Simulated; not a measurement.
# YP, one cell by several methods

```xyz
2
Lattice="0.0000 2.8310 2.8310 2.8310 0.0000 2.8310 2.8310 2.8310 0.0000" Properties=species:S:1:pos:R:3 pbc="T T T"
Y     2.8310    2.8310    2.8310
P     0.0000    0.0000    0.0000
```

Atom numbers follow the list: Y1, P2.

The cell is COD entry 1537922, as deposited and not checked against the literature; nothing was relaxed.

Methods: DFT, LDA, PAW with the program's default frozen-core files, scalar-relativistic; DFT, LDA, all-electron LAPW, scalar-relativistic.

For PAW: a Γ-centred 10×10×10 k mesh, Fermi–Dirac smearing of 0.05 eV, cutoff 420 eV, no spin polarisation; the PAW files were made with PBE, and the program remakes their frozen cores for this functional. LAPW targets a basis error of 1 meV/atom. The runs share mesh, smearing and spin set-up. Plane-wave (PAW) pressures include the program's estimate of the Pulay term.

Stress and pressure are positive in compression.

Levels count from the Fermi level.

| quantity | PAW | LAPW |
| --- | --- | --- |
| pressure (GPa) | -4.76 | -4.76 |
| highest filled level at Γ (eV) | -10.324 | -10.323 |
| lowest empty level at Γ (eV) | 0.450 | 0.450 |
| highest filled level at W (eV) | -2.242 | -2.242 |
| lowest empty level at W (eV) | 2.890 | 2.891 |
| highest filled level at L (eV) | -1.989 | -1.989 |
| lowest empty level at L (eV) | 3.965 | 3.965 |

PAW's pressure differs from the LAPW value by about 0.01 GPa or less.

Cost: of two timed runs behind this (inputs of 2 atoms), the shorter took 4 s of wall time and the longer 8.9 s, on one thread of Arm Neoverse V1. Launch command: `dft run input.yaml --threads 1 --pin off --max-ram 2048MiB --backend cpu --events-out ev --progress --plain --runs-dir out`. The hosts were shared, and the program was a development build.
